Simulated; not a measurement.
**Calculated quadrupolar parameters for WO3 under strain**

The cell is a refined structure from the COD, relaxed with PBE at fixed cell and then changed (x compressed by 3 %).

```
CELL_PARAMETERS angstrom
7.07906 0.00000 0.00000
-3.53953 6.32025 0.00000
0.00000 0.00000 3.89900
ATOMIC_POSITIONS crystal
W 0.50000 0.00000 0.00000
W 0.50000 0.50000 0.00000
W 0.00000 0.50000 0.00000
O 0.50000 0.00000 0.50000
O 0.50000 0.50000 0.50000
O 0.00000 0.50000 0.50000
O 0.21157 0.42313 0.00000
O 0.78843 0.21157 0.00000
O 0.57687 0.78843 0.00000
O 0.78843 0.57687 0.00000
O 0.21157 0.78843 0.00000
O 0.42313 0.21157 0.00000
```

Sites (sets of like atoms) are named by element and the number of their first atom in this list.

All values are calculated (DFT, PBE, plane waves and PAW (field gradients read without the response of the frozen cores, which leaves them typically 4 to 6 % off), scalar-relativistic, 420 eV cutoff, Γ-centred 4×4×6 k-points, Fermi–Dirac smearing 0.02 eV), not measured.

C_Q = eQV_zz/h, which is 24.18 MHz for Q = 1 b and V_zz = 10²¹ V/m²; η = (V_xx − V_yy)/V_zz. ν_Q = 3|C_Q|/[2I(2I − 1)].

17O: I = 5/2, Q = -25.58 mb. Q values from Pyykkö, Mol. Phys. 116, 1328 (2018).

```json
{"site": "O4", "atoms (order as listed)": "4", "first shell": "2 W at 1.95 Å, angle 180°", "C_Q (MHz)": "-2.97", "η": "0.09", "ν_Q (MHz)": "0.446"}
{"site": "O5", "atoms (order as listed)": "5, 6", "first shell": "2 W at 1.95 Å, angle 180°", "C_Q (MHz)": "-2.92", "η": "0.16", "ν_Q (MHz)": "0.437"}
{"site": "O7", "atoms (order as listed)": "7, 10", "first shell": "2 W at 1.84 Å, angle 149°", "C_Q (MHz)": "-0.337", "η": "0.55", "ν_Q (MHz)": "0.051"}
{"site": "O8", "atoms (order as listed)": "8, 9, 11, 12", "first shell": "2 W at 1.86–1.88 Å, angle 151°", "C_Q (MHz)": "-1.16", "η": "0.24", "ν_Q (MHz)": "0.173"}
```

At O4 and O5 V_zz points along the line of its two bonds (within 1°) in each case. At O7 and O8 V_zz runs parallel to the line that joins its two neighbours (within 6°) in each case.

W has no stable isotope with a ground-state quadrupole moment in the table, so these sites are left out.

Without spin–orbit coupling the gradients at and beside W can be off by some per cent, at some sites by more. With a gap of 0.6 eV on this mesh, small gradients can still move by 0.1 × 10²¹ V/m² or more as the k-mesh gets denser. At this changed cell the PBE pressure is 11 GPa. The atoms aren't relaxed in the changed cell (largest force 0.8 eV/Å).

Hardware: 1 thread of Intel Xeon Platinum 8259CL CPU @ 2.50GHz (Skylake/Cascade Lake) (x86_64; 16 cores open to the job, memory cap 3.0 GiB, no GPU), a shared host with a load of 0.4 a core. Wall time 25 s, CPU time 25 s, peak memory 0.58 GiB.
